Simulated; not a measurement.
## ZrPt: changes ranked by their effect on the pressure

```xyz
2
Lattice="3.3601 0.0000 0.0000 0.0000 3.3601 0.0000 0.0000 0.0000 3.3601" Properties=species:S:1:pos:R:3 pbc="T T T"
Zr    1.6801    1.6801    1.6801
Pt    0.0000    0.0000    0.0000
```

Atom numbers follow the list: Zr1, Pt2.

Structure from Materials Project entry mp-11554 (possibly hypothetical), not relaxed further.

Theory: DFT, PBE, all-electron LAPW, scalar-relativistic.

Numerical set-up: a Γ-centred 10×10×10 k mesh, Fermi–Dirac smearing of 0.05 eV, basis error target 1 meV/atom, no spin polarisation.

Spin–orbit coupling is off unless a change turns it on.

In this reference run the pressure is -0.8 GPa (positive in compression). Each change below is made alone, on the same k mesh, with fractional coordinates held unless an atom is moved; x, y and z are the Cartesian axes.

**Question.** One change shifts the pressure by +12.5 GPa. Which?
A. volume scaled by 1.02
B. volume scaled by 0.98
C. atom 2 (Pt) moved by (0.1155, 0.1155, 0.1155) Å
D. no relativity
E. xy engineering shear strain of +1 %
F. functional pbesol

**Answer.** D. The others give: xy engineering shear strain of +1 %, 0.0 GPa; functional pbesol, -6.1 GPa; atom 2 (Pt) moved by (0.1155, 0.1155, 0.1155) Å, +2.0 GPa; volume scaled by 0.98, +3.5 GPa; volume scaled by 1.02, -3.1 GPa.

Timing: 7 timed runs behind this (inputs of 2 atoms) needed 24 s to 1.8 min of wall time each (median 38 s), on one thread of Arm Neoverse V1 or Arm Neoverse V2 (where recorded). Launch command: `dft run input.yaml --threads 1 --pin off --max-ram 2048MiB --backend cpu --events-out ev --progress --plain --runs-dir out`. Some hosts were shared with other jobs. The program was a development build.
